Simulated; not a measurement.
Predict the output of the script below (unnamed code's Python interface).

`basro2_edit.py`
```python
import warnings

import dft as az
from pymatgen.core import Lattice, Structure
from pymatgen.io.ase import AseAtomsAdaptor


def main() -> None:
    warnings.simplefilter('ignore', az.DeckWarning)

    pmg_structure = Structure(
        Lattice([(3.841857, 0.0, 0.0), (0.0, 3.841857, 0.0), (0.0, 0.0, 5.427798)]),
        ['Ba', 'Sr', 'O', 'O'],
        [
            (0.5, 0.5, 0.5),
            (0.0, 0.0, 0.0),
            (0.5, 0.5, 0.0),
            (0.0, 0.0, 0.5),
        ],
    )
    xtal = az.Crystal.from_ase(AseAtomsAdaptor.get_atoms(pmg_structure))

    job = xtal.calculation()
    job = job.kpoints(6, 6, 4).basis(450)
    job = job.occupations('Marzari-Vanderbilt', width=10 * az.meV).functional('lda')
    job = job.band_table()
    typed = job.input()
    rows = []
    for value in [2, 6, 12]:
        edited = typed.set(az.key.scf.n_extra_bands, value)
        data = az.Session.from_dict(edited).plan().execute().report
        rows.append((value, data['free_energy_ev'], data['n_iterations'], len(data['eigenvalues_ev'][0]) if 'eigenvalues_ev' in data else 0))
    lines = [','.join(['extra bands', 'F eV', 'iterations', 'bands listed'])] + [','.join(f'{v:.4f}' if isinstance(v, float) else str(v) for v in row) for row in rows]
    print('\n'.join(lines))
    with open('edit.csv', 'w') as handle:
        handle.write('\n'.join(lines) + '\n')
    print(edited.to_yaml())


if __name__ == '__main__':
    main()
```

```console
$ python basro2_edit.py
extra bands,F eV,iterations,bands listed
2,-10340.0745,8,18
6,-10340.0745,7,22
12,-10340.0745,7,28
crystal:
  lattice:
    - [3.841857, 0.0, 0.0]
    - [0.0, 3.841857, 0.0]
    - [0.0, 0.0, 5.427798]
  atoms:
    - { symbol: Ba, position: [0.5, 0.5, 0.5] }
    - { symbol: Sr, position: [0.0, 0.0, 0.0] }
    - { symbol: O, position: [0.5, 0.5, 0.0] }
    - { symbol: O, position: [0.0, 0.0, 0.5] }
basis:
  ecutwfc: 450.0
kpoints:
  mp_grid:
    grid: [6, 6, 4]
hamiltonian:
  xc: lda
scf:
  occupations:
    method: cold
    width: 0.01
  n_extra_bands: 12
output:
  eigenvalues: true
```

Reading the output:
- Total energies depend on the potentials; only differences at equal settings carry meaning. A total without «per atom» is that of the cell as typed.
- The structure comes from a database of computed cells and needn't be a stable or known phase.
- Hardware and time: 12 s on 1 thread of Arm Neoverse V1 (shared host), peak memory 0.5 GiB.
